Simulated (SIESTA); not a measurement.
Crystal: MnSe.

```
CELL_PARAMETERS angstrom
0.00000 2.73429 2.73429
2.73429 0.00000 2.73429
2.73429 2.73429 0.00000
ATOMIC_POSITIONS crystal
Se 0.50000 0.50000 0.50000
Mn 0.00000 0.00000 0.00000
```

The cell is a database's computed one.

Program: SIESTA 5.4.2. Alike in all runs: spin collinear, ferromagnetic start; cell as given; k mesh 8 × 8 × 8; smearing fermi-dirac 0.05 eV; grid cutoff 800 Ry.

Order these runs on this cell by their pressure, lowest first.
A. level PBE; potentials or basis PseudoDojo 0.4 standard (PBE files), DZP (energy shift 0.002 Ry); energy shift 0.002 Ry
B. level PBE; potentials or basis PseudoDojo 0.4 standard (PBE files), SZ (energy shift 0.01 Ry); energy shift 0.01 Ry
C. level LDA; potentials or basis PseudoDojo 0.4 standard (LDA files), DZP (energy shift 0.002 Ry); energy shift 0.002 Ry

C (-7.5 GPa), B (-3.3 GPa), A (-0.3 GPa).

Caveats: the basis of atomic orbitals isn't converged, which shifts pressures, moduli and gaps; a cell with one magnetic atom can't hold antiferromagnetic order, which such compounds often take; semicore shells carry a single zeta, which can move pressures by several GPa and volumes by a few percent (some runs); the basis has no polarisation orbitals (some runs); short orbitals over semicore shells can move pressures by several GPa (some runs).

Wall time of the runs with 2 atoms in the input: PBE band structure, 12 s on one thread of Arm Neoverse V2; LDA band structure, 42 s on one thread of Arm Neoverse V2; PBE single point, 61 s on one thread of Arm Neoverse V1. Launch command of the longest: `siesta MnSe.fdf > MnSe.out 2>&1`. This isn't a like-for-like benchmark. The hosts were shared, so the times are rough.
